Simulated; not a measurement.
EuAl2Ge2:

```xyz
5
Lattice="4.2140 0.0000 0.0000 -2.1070 3.6494 0.0000 0.0000 0.0000 7.3200" Properties=species:S:1:pos:R:3 pbc="T T T"
Eu    0.0000    0.0000    0.0000
Ge    2.1070    1.2165    5.3553
Ge    0.0000    2.4330    1.9647
Al    2.1070    1.2165    2.6476
Al    0.0000    2.4330    4.6724
```

Base run:

- Program: an electronic-structure code
- Functional: PBE
- Potentials or basis: built-in PAW
- Cutoff: 420 eV (not typed: the program's choice for these potentials)
- k mesh: 7 × 7 × 4
- Occupations: fermi-dirac, width 0.05 eV
- Spin: collinear spin, ferromagnetic start
- Starting moments: [7.0, 0.0, 0.0, 0.0, 0.0] μB

Its results: band gap on the k mesh none (metal or under the smearing width); pressure 0.0 GPa; largest force 0.341 eV/Å.

Q: The run is repeated on the same cell with these changes: spin from collinear spin, ferromagnetic start to no spin polarisation. What comes out?

A: Band gap on the k mesh none (metal or under the smearing width); pressure -2.0 GPa; largest force 0.260 eV/Å.

Caveats: without U or exact exchange the f levels are misplaced, which can close gaps and shift moments and volumes; spin-orbit coupling is left out, which moves the levels of the heavy elements (some runs).

Run times: of two timed runs behind this (PBE single point; inputs of 5 atoms), the shorter took 6.8 s of wall time and the longer 13 s, on 2 threads of Intel Xeon Platinum 8488C (Sapphire Rapids). The hosts were shared with other jobs. The program was a development build.
